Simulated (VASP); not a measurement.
## HgSe: single point with PBE

The system is HgSe.

```
CELL_PARAMETERS angstrom
0.00000 2.94283 2.94283
2.94283 0.00000 2.94283
2.94283 2.94283 0.00000
ATOMIC_POSITIONS crystal
Hg 0.00000 0.00000 0.00000
Se 0.50000 0.50000 0.50000
```

Measurements of this composition are mostly on another form, of space group No. 216.

The cell isn't the ideal one: functional pbe, volume scaled by 1.04.

| Property | Result |
| --- | --- |
| Program | VASP 6.6.1 |
| Task | single point |
| Functional | PBE |
| Potentials or basis | VASP PAW PBE potentials, release 64 (Hg, Se) |
| Cutoff | 520 eV |
| k mesh | 10 × 10 × 10 |
| Occupations | fermi-dirac, width 0.03 eV |
| Spin | no spin polarisation |

```json
{
  "Pressure": "-2.2 GPa",
  "Band gap on the k mesh": "none (metal or under the smearing width)"
}
```

Levels at points of the mesh, in eV from the Fermi level:
```csv
k point,band 7,band 8,band 9,band 10,band 11,band 12
"(0.00, 0.00, 0.00)",-1.48,-0.87,-0.87,-0.87,9.15,9.15
"(0.50, 0.00, 0.00)",-4.88,0.15,0.15,2.95,4.08,5.22
"(0.50, 0.50, 0.00)",-3.88,-2.10,-2.10,-2.03,6.23,8.97
```

Run time: 12 s on 1 thread of Intel(R) Xeon(R) 6975P-C (Granite Rapids) (shared host), peak memory 0.2 GiB.

Spin-orbit coupling is left out, which matters for the levels of Hg.
